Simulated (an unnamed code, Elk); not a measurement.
# Ca: levels along high-symmetry lines

```
CELL_PARAMETERS angstrom
-2.20520 2.20520 2.19611
2.20520 -2.20520 2.19611
2.20520 2.20520 -2.19611
ATOMIC_POSITIONS crystal
Ca 0.50000 0.50000 0.00000
```

The conventional cell has a = 4.410 Å, b = 4.410 Å, c = 4.392 Å, α = 90.00°, β = 90.00°, γ = 90.00°. Ca (atom 1) is surrounded by 8 Ca at 3.81 Å.

The cell is the one relaxed in the Materials Project (mp-21), not relaxed further here; entries there can be hypothetical.

These are results of Elk 11.2.3 with local patches, DFT, PBE, all-electron APW+lo, Dirac cores, scalar-relativistic bands, not measurements.

The runs use a Γ-centred 9×9×9 k mesh, Fermi–Dirac smearing of 0.0816 eV, R·Kmax = 8 on the mean sphere radius, lmax = 10, no spin polarisation; local orbitals for empty d or f shells were added to the species files; the unnamed code's LAPW agrees with Elk's plain run of this crystal in finding no gap (where the two part, Elk's levels and gaps are left out).

Points in fractions of the reciprocal vectors of this cell: Γ (0, 0, 0), X (0, 0, 0.5), M (-0.5, 0.5, 0.5), Z (0.498, 0.498, -0.498), Z0 (-0.498, 0.502, 0.498), P (0.25, 0.25, 0.25). The path joins them by straight lines in the order Γ–X–M–Γ–Z–Z0–M–X–P; legs that retrace an earlier one aren't tabulated. Energies are in eV from the Fermi level.

Is there a gap?

None at this level of theory (metallic, semimetallic, or a small gap that the functional closes).

List the levels between -14 and 5.5 eV at the symmetry points.


Γ: -4.05, 2.26, 2.28 (×2), 3.31, 3.33
X: -0.90, -0.05, 1.34, 3.20, 3.58, 4.33, 5.28
M: 0.06, 0.07, 3.85 (×2), 3.91, 4.11 (×2), 4.11
Z: 0.06, 0.07, 3.84 (×2), 3.91, 4.11 (×3)
Z0: 0.06, 0.07, 3.84 (×2), 3.91, 4.11 (×3)
P: 0.34 (×2), 0.34, 3.59, 3.62, 3.64

Wall-clock times: unnamed code, 4.8 s on one thread (processor not recorded). Time covers all that its run computed. Some hosts were shared, and the unnamed code was a development build.
